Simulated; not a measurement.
**Response of InTe to small distortions**

```
CELL_PARAMETERS angstrom
0.00000 2.88500 2.88500
2.88500 0.00000 2.88500
2.88500 2.88500 0.00000
ATOMIC_POSITIONS crystal
In 0.00000 0.00000 0.00000
Te 0.50000 0.50000 0.50000
```

Atoms are numbered in the order listed.

The cell comes from COD entry 1537681, which wasn't checked; take it as a given geometry.

Spin–orbit coupling is left out, though it moves levels of the heavy atoms by tenths of an eV or more.

The calculation used an electronic-structure code, DFT, PBE, all-electron PAW with datasets made for the crystal, scalar-relativistic.

Numerical set-up: a Γ-centred 10×10×10 k mesh, Fermi–Dirac smearing of 0.03 eV, cutoff 260 eV (chosen by the program for this cell), no spin polarisation.

The unchanged cell is at 19.72 GPa.

In a metal, stresses and small energies carry noise from the k mesh.

x, y and z are the Cartesian axes of the cell as listed; fractional coordinates follow a strain, and an engineering shear is twice the off-diagonal strain component.

Problem. One change gave: energy change +2 meV/atom; stress change (xx, yy, zz, yz, xz, xy) 1.03, 1.03, -1.98, 0.00, 0.00, 0.00 GPa, compression positive. Which change was it?
A. z strained by +1 % at fixed volume
B. xy engineering shear strain of -1.5 %
C. atom 1 (In) moved by (0.0300, 0.0000, 0.0000) Å

Solution. A. For xy engineering shear strain of -1.5 %: energy change under 1 meV/atom; stress change (xx, yy, zz, yz, xz, xy) 0.01, 0.01, -0.03, 0.00, 0.00, 0.27 GPa, compression positive. For atom 1 (In) moved by (0.0300, 0.0000, 0.0000) Å: energy change +1 meV/atom; stress change (xx, yy, zz, yz, xz, xy) 0.11, -0.02, -0.02, 0.00, 0.00, 0.00 GPa, compression positive; change of the force on In1 (-0.152, 0.000, 0.000) eV/Å.

Problem. What force constant does this one finite step give for In1 along its displacement (all its periodic images move with it)?

Solution. k = −ΔF·u/|u|² = 5.07 eV/Å², so the force pulls the atom back.

Cost: 4 timed runs behind this (inputs of 2 atoms) took 13 to 19 s of wall time each, on one thread of Arm Neoverse V1 (where recorded). Launch command of the longest: `dft run input.yaml --threads 1 --pin off --max-ram 2048MiB --backend cpu --events-out ev --progress --plain --runs-dir out`. Some hosts were shared, so the times are rough. The program was a development build.
